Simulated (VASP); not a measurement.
# CdI2: single point with PBEsol

The system is CdI2.

```
I Cd
1.0
     4.24400    0.00000    0.00000
    -2.12200    3.67541    0.00000
     0.00000    0.00000    6.85900
I Cd
2 1
Direct
  0.66667 0.33333 0.75080
  0.33333 0.66667 0.24920
  0.00000 0.00000 0.00000
```

| Quantity | Value |
| --- | --- |
| Program | VASP 6.6.1 |
| Task | single point |
| Functional | PBEsol |
| Potentials or basis | VASP PAW PBE potentials, release 54 (I, Cd) |
| Cutoff | 520 eV |
| k mesh | 7 × 7 × 4 |
| Occupations | gaussian, width 0.05 eV |
| Spin | no spin polarisation |

The pressure is -0.3 GPa and the largest force is 0.070 eV/Å. The band gap on the k mesh is 2.33 eV, indirect (least direct gap 2.50 eV).

Forces in eV/Å, atoms in the order of the input:
```
I    0.000  0.000  0.070
I    0.000  0.000 -0.070
Cd   0.000  0.000  0.000
```

Stress tensor (GPa, compression positive):
```
-0.33  0.00  0.00
 0.00 -0.33  0.00
 0.00  0.00 -0.16
```

Levels at points of the mesh, in eV from the valence-band top:
| k point | band 10 | band 11 | band 12 | band 13 | band 14 | band 15 | band 16 | band 17 |
| --- | --- | --- | --- | --- | --- | --- | --- | --- |
| (0.00, 0.00, 0.00) | -0.32 | -0.16 | -0.16 | -0.14 | 2.36 | 4.31 | 6.25 | 6.25 |
| (0.00, 0.00, 0.50) | -0.44 | -0.44 | -0.01 | -0.01 | 3.53 | 4.35 | 6.04 | 6.04 |

Run time: 43 s on 1 thread of Intel(R) Xeon(R) Platinum 8488C (Sapphire Rapids) (shared host), peak memory 0.24 GiB.

Caveat: the PAW data sets were made with another functional, which shifts forces and pressure a little; spin-orbit coupling is left out, which moves the levels of the heavy elements; an odd mesh through Γ misses points on the zone boundary, where band edges often lie; this functional lacks dispersion, which binds the layers, so the pressure and a relaxed spacing across them are unreliable.
